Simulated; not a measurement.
# Th₄H₁₅, one structure, two calculations

Cell: an entry of the Crystallography Open Database (COD), its atoms then relaxed with PBE in this cell.

Space group I-43d (No. 220); a = 9.1100 Å.

| site | Wyckoff | site symmetry | x | y | z |
| --- | --- | --- | --- | --- | --- |
| Th | 16c | .3. | 0.2081 | 0.2081 | 0.2081 |
| H9 | 12a | -4.. | 0.3750 | 0.0000 | 0.2500 |
| H15 | 48e | 1 | 0.3744 | 0.2215 | 0.4055 |

One atom of each set is listed; the run and its k-mesh use a cell of 38 atoms with edges of 7.89, 7.89, 7.89 Å.

First run. Computed with an electronic-structure code: DFT, PBE, plane waves and PAW, scalar-relativistic, 420 eV cutoff, Γ-centred 5×5×5 k-points, Fermi–Dirac smearing 0.05 eV.

| site | V_zz (10²¹ V/m²) | η |
| --- | --- | --- |
| Th | -8.40 | 0.00 |
| H9 | 0.048 | 0.00 |
| H15 | -0.48 | 0.25 |

Second run. The same atoms and settings, except that the functional is r2SCAN and the cutoff is 500 eV.

(1) What does the second run give?

Answers

(1) 

```
site   V_zz     η  change of V_zz
  Th  -8.32  0.00           +0.08
  H9  0.055  0.00           +0.01
 H15  -0.48  0.26            0.00
```

The largest change of V_zz is on Th, from -8.40 to -8.32. In per cent, |V_zz| changes by -1 on Th (all sites that start above 2).

With no gap above 0.1 eV, as in a metal, the gradients converge slowly in k; expect changes of a tenth or more on a denser mesh. Spin–orbit coupling is left out, which shifts gradients on Th by tens of per cent.

Timing: of two timed runs behind this (inputs of 38 atoms), the shorter took 53 s of wall time and the longer 2.2 min, on one thread of Intel Xeon 6975P-C (Granite Rapids). Launch command: `dft run input.yaml --threads 1 --pin off --max-ram 3072MiB --backend cpu --events-out ev --progress --plain --runs-dir out`. The hosts were shared, so the times are rough. The program was a development build.
